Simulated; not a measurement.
**NiTe2 (P-3m1): zero-pressure volume and bulk modulus with PBEsol + D3(BJ)**

One table from this session's results is given with a row withheld; the runs are named, their logs left out.

The COD entry's cell or inner coordinates are ideal or old and differ from later refinements, so a difference from it is no clean test against experiment.

Method: DFT PBEsol + D3(BJ), scalar-relativistic, plane waves, PAW.

1 further run of the same task is left out (set aside as unsound or not needed). Runs told in other sessions of the task aren't counted.

**Starting point**

It takes space group P-3m1 (No. 164, trigonal). The conventional cell has a = 3.877 Å, b = 3.877 Å, c = 5.253 Å, α = 90.00°, β = 90.00°, γ = 120.00°. Ni (site symmetry -3m) has 6 Te at 2.59 Å in its first shell of neighbours. Te (site symmetry 3m) has 3 Ni at 2.59 Å in its first shell of neighbours.

Coordinates:

```xyz
3
Lattice="3.8773 0.0000 0.0000 -1.9386 3.3578 0.0000 0.0000 0.0000 5.2527" Properties=species:S:1:pos:R:3 pbc="T T T"
Ni    0.0000    0.0000    0.0000
Te    0.0000    2.2385    1.3066
Te    1.9386    1.1193    3.9461
```

At PBE, an earlier run found 1.10 GPa for this cell of 22.795 Å³/atom (8×8×4 mesh), no gap, no moment left.

The first run:

Contents of input.yaml:

```yaml
crystal:
  lattice:
    - [3.8772597607, 0.0, 0.0]
    - [-1.9386298804, 3.3578054499, 0.0]
    - [0.0, 0.0, 5.2526583465]
  atoms:
    - { symbol: Ni, position: [0.0, 0.0, 0.0], spin: 0.05 }
    - { symbol: Te, position: [0.3333333333, 0.6666666667, 0.2487454865] }
    - { symbol: Te, position: [0.6666666667, 0.3333333333, 0.7512545135] }
basis:
  ecutwfc: 420
  ecutrho_ratio: 4
kpoints:
  mp_grid: { grid: [8, 8, 4] }
hamiltonian:
  xc: pbesol
  dispersion: d3bj
scf:
  occupations: { method: gaussian, width: 0.05 }
output:
  forces: true
  stress: true
  eigenvalues: true
  populations: true
magnetization:
  spin_polarized: true
relax:
  f_tol: 0.02
  max_steps: 40
  cell: { stress_tol: 0.2, fix: [volume] }
checkpoint:
  read: start.run
  write: ck
  compress: false
  write_wavefunctions: false
  write_every: 100000
```

start.run holds the state of a PBE run on this cell.

Command:

```sh
$ dft run input.yaml --threads 4 --pin off --max-ram 8192MiB --backend cpu --events-out ev --progress --plain --runs-dir out
```

Steps of the session up to this table: At the given cell; Stepping to 21.996 Å³/atom; Stepping to 20.076 Å³/atom; Stepping to 20.768 Å³/atom; Stepping to 20.701 Å³/atom; Volume × 0.98 of the new zero; Volume × 1.02 of the new zero; Volume × 0.96 of the new zero; Volume × 1.04 of the new zero.

One table of the session follows, with a row left open; its other results are not shown here.

It belongs to the step «Energy and pressure against volume». 

```
volume (Å³/atom)  energy (meV/atom)  pressure (GPa)
          19.873               9.95            3.98
          20.287                  ?               ?
          20.701               0.00            0.00
          21.115               2.16           -1.64
          21.529               8.24           -3.04
```

**Question.** Estimate the row for volume (Å³/atom) = 20.287.

Worked estimate for «energy (meV/atom)». A straight line through the neighbours (19.873, 9.95) and (20.701, 0.00) gives 9.95 + (0.00 − 9.95) × (20.287 − 19.873) / (20.701 − 19.873) = 4.98; a parabola fitted to 3 rows on both sides gives 2.60.

As computed: energy (meV/atom): 2.39; pressure (GPa): 1.88. In «energy (meV/atom)» the line misses by +2.59 and the parabola by +0.21.

To keep in mind: Warnings in the runs' records: seeded moment not kept.

Run times: 10 of the runs behind this (inputs of 3 atoms) needed 9.5 to 17 s of wall time each (median 13 s), on 4 threads of Arm Neoverse V1. Of these: PBE fixed-volume relaxation, 9.5 s. The hosts were shared, and the program was a development build.
